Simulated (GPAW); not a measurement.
The system is YHg.

```xyz
2
Lattice="3.6800 0.0000 0.0000 0.0000 3.6800 0.0000 0.0000 0.0000 3.6800" Properties=species:S:1:pos:R:3 pbc="T T T"
Hg    0.0000    0.0000    0.0000
Y     1.8400    1.8400    1.8400
```

- Program: GPAW 26.7.0
- Task: relaxation of cell and atoms
- Functional: r2SCAN
- Potentials or basis: GPAW PAW data sets (gpaw-data 1.2.1)
- Cutoff: 600 eV
- Basis: pw
- k mesh: 7 × 7 × 7
- Occupations: fermi-dirac, width 0.05 eV
- Spin: no spin polarisation

At the start: pressure 1.9 GPa; volume 24.92 Å³/atom.

Problem. How do energy, volume and symmetry change on relaxing?

Solution. Over 3 steps the energy falls by 3.8 meV/atom and the volume is 25.52 Å³/atom (+2.4 %); space group Pm-3m (No. 221, to 0.05 Å).

Step by step:
```
step  energy change (eV)  largest force (eV/Å)  pressure (GPa)  volume (Å³)
   1              0.0000                0.0000            1.89        49.84
   2             -0.0034                0.0000            1.38        50.15
   3             -0.0076                0.0000            0.04        51.04
```

Final structure:
```cif
data_structure
_symmetry_space_group_name_H-M 'P 1'
_symmetry_Int_Tables_number 1
_cell_length_a 3.7094
_cell_length_b 3.7094
_cell_length_c 3.7094
_cell_angle_alpha 90.000
_cell_angle_beta 90.000
_cell_angle_gamma 90.000
_cell_volume 51.04
loop_
_atom_site_label
_atom_site_type_symbol
_atom_site_fract_x
_atom_site_fract_y
_atom_site_fract_z
_atom_site_occupancy
Hg1 Hg 0.00000 0.00000 0.00000 1
Y1 Y 0.50000 0.50000 0.50000 1
```

Caveat: the real-space grid changes only in steps as the cell moves; the PAW data sets were made with another functional, which shifts forces and pressure a little.

Time and hardware: the r2SCAN cell relaxation behind this (2 atoms in its input) took 2.4 min of wall time on one thread of Arm Neoverse V2. The host was shared, so the time is rough.
